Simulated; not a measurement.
A series in volume scale on Ga

Periodic Kohn-Sham DFT of a crystal at fixed atoms, scaled to volume_scale times the given cell; pressure positive in compression, energy less spherical unpolarised free atoms, largest_vzz the field gradient of largest size among the nuclei. The results are calculated, by an electronic-structure code.

The cell before it is scaled or strained (space group C2/c, No. 15):
```
CELL_PARAMETERS angstrom
1.38300 -4.02650 0.00000
1.38300 4.02650 0.00000
-0.11750 0.00000 3.32990
ATOMIC_POSITIONS crystal
Ga 0.86900 0.13100 0.25000
Ga 0.13100 0.86900 0.75000
```

Settings of every row: method all-electron LAPW; functional PBE; relativity scalar; k mesh 14x14x11; filling fermi-dirac; smearing width 0.03 eV; basis error target 0.5 meV/atom; nucleus gaussian.

Atom start moment: 0 on all atoms.

| row | volume scale | V (Å³/atom) | pressure (GPa) | energy less free atoms (eV/atom) |
| --- | --- | --- | --- | --- |
| 1 | 0.94 | 17.43 | 5.979 | -2.8542 |
| 2 | 0.95 | 17.616 | 5.181 | -2.8607 |
| 3 | 0.96 | 17.801 | 4.42 | -2.8662 |
| 4 | 0.98 | 18.172 | 3.008 | -2.8748 |
| 5 | 0.99 | 18.358 | 2.362 | -2.8779 |
| 6 | 1 | 18.543 | 1.755 | -2.8803 |
| 7 | 1.01 | 18.728 | 1.188 | -2.882 |
| 8 | 1.02 | 18.914 | 0.66 | -2.883 |
| 9 | 1.04 | 19.285 | ? | ? |
| 10 | 1.05 | 19.47 | -0.727 | -2.8828 |
| 11 | 1.06 | 19.656 | -1.137 | -2.8817 |

Question: what pressure and energy less free atoms should row 9 give?

Worked fit of pressure. Take u = (V_r/V)^(2/3) − 1 with V_r = 18.45 Å³ an atom, which is twice the finite (Eulerian) strain; such expansions in the strain, on which the Birch-Murnaghan equation of state is built, carry the rest volume and the bulk modulus. The shown rows have u = 0.03864, 0.03132, 0.02416, 0.01017, 0.00334, -0.00335, -0.00992, -0.01642, -0.03524, -0.04133. Least squares give pressure = 2.0574 + 89.95 × u + 306.29 × u² GPa; a straight line predicts inner rows, each left out in turn, worse (root mean square 0.19 against 0.0076 GPa). The rows lie off it by -0.011, 0.006, 0.011, 0.004, 0.001, -0.005, -0.007, -0.003, 0.005, 0.000 (root mean square 0.0063 GPa). The pressure vanishes at u = -0.0250, or V = 19.16 Å³ an atom, and there the bulk modulus at fixed shape and fractions is B = −V dP/dV = (2/3)(1 + u) dP/du = 48.5 GPa. Letting shape and atoms relax would as a rule lower it, by much in layered, chain or molecular crystals. The withheld row has u = -0.02908, so the fit gives 2.0574 + 89.95 × (-0.02908) + 306.29 × (-0.02908)² = -0.299 GPa.

The calculation gave -0.291 GPa. The fit lies 0.008 GPa (2.7 % of the value, 0.11 % of the column's range) below it; its largest miss of a shown row is 0.011 GPa.

Worked fit of energy less free atoms. Take u = (V_r/V)^(2/3) − 1 with V_r = 18.45 Å³ an atom, which is twice the finite (Eulerian) strain; such expansions in the strain, on which the Birch-Murnaghan equation of state is built, carry the rest volume and the bulk modulus. The shown rows have u = 0.03864, 0.03132, 0.02416, 0.01017, 0.00334, -0.00335, -0.00992, -0.01642, -0.03524, -0.04133. Least squares give energy less free atoms = −2.87917 + 0.355 × u + 7.333 × u² + 5.3 × u³ eV/atom; a parabola predicts inner rows, each left out in turn, worse (root mean square 7.3e-05 against 3.7e-05 eV/atom). All shown rows lie on it to the printed digit. Its lowest point lies at u = -0.0249, or V = 19.16 Å³ an atom, and the curvature there gives the bulk modulus at fixed shape and fractions, B = (4/9)(1 + u)² E″(u)/V = 49 GPa. Letting shape and atoms relax would as a rule lower it, by much in layered, chain or molecular crystals. The withheld row has u = -0.02908, so the fit gives −2.87917 + 0.355 × (-0.02908) + 7.333 × (-0.02908)² + 5.3 × (-0.02908)³ = -2.8834 eV/atom.

The calculation gave -2.8834 eV/atom. The fit meets it to the printed digit.

Cost: 11 timed runs behind this (inputs of 2 atoms) took 63 s to 2.4 min of wall time each (median 2.1 min), on one thread of various Arm Neoverse and Intel Xeon processors. Launch command: `dft run input.yaml --threads 1 --pin off --max-ram 3072MiB --backend cpu --events-out ev --progress --plain --runs-dir out`. The hosts were shared, so the times are rough. The program was a development build.
